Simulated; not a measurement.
TiNi:

```
Ni Ti
1.0
     3.82195    0.00000    0.00000
     0.00000    3.82195    0.00000
     0.00000    0.00000    3.63625
Ni Ti
2 2
Direct
  0.00000 0.00000 0.00000
  0.50000 0.50000 0.00000
  0.50000 0.00000 0.51920
  0.00000 0.50000 0.48080
```

The cell comes from a database or a generator and needn't be the stable form of this composition.

Base run:

| Item | Value |
| --- | --- |
| Program | unnamed code |
| Functional | PBEsol |
| Potentials or basis | all-electron LAPW, scalar-relativistic |
| Cutoff | 258 eV |
| Density cutoff | 1032 eV |
| Basis error allowed | 0.002 eV/atom |
| k mesh | 7 × 7 × 7 |
| Occupations | fermi-dirac, width 0.05 eV |
| Spin | collinear spin, ferromagnetic start |
| Starting moments | [1.0, 1.0, 1.0, 1.0] μB |

Its results: pressure -5.2 GPa; net moment 0.00 μB per cell; largest force 0.099 eV/Å.

Task: The run is repeated on the same cell with these changes: functional from PBEsol to r2SCAN. What comes out?

Result: Pressure -1.4 GPa; net moment 1.25 μB per cell; site moments Ni +0.17; Ti +0.42 μB; largest force 0.192 eV/Å.

Not every run made on this cell is shown here.

Wall times with 4 atoms in the input: PBEsol band structure, 34 s; r2SCAN band structure, 44 s. They ran on 4 threads of Arm Neoverse V1. Each time covers all that its run computed. The hosts were shared with other jobs. The program was a development build.
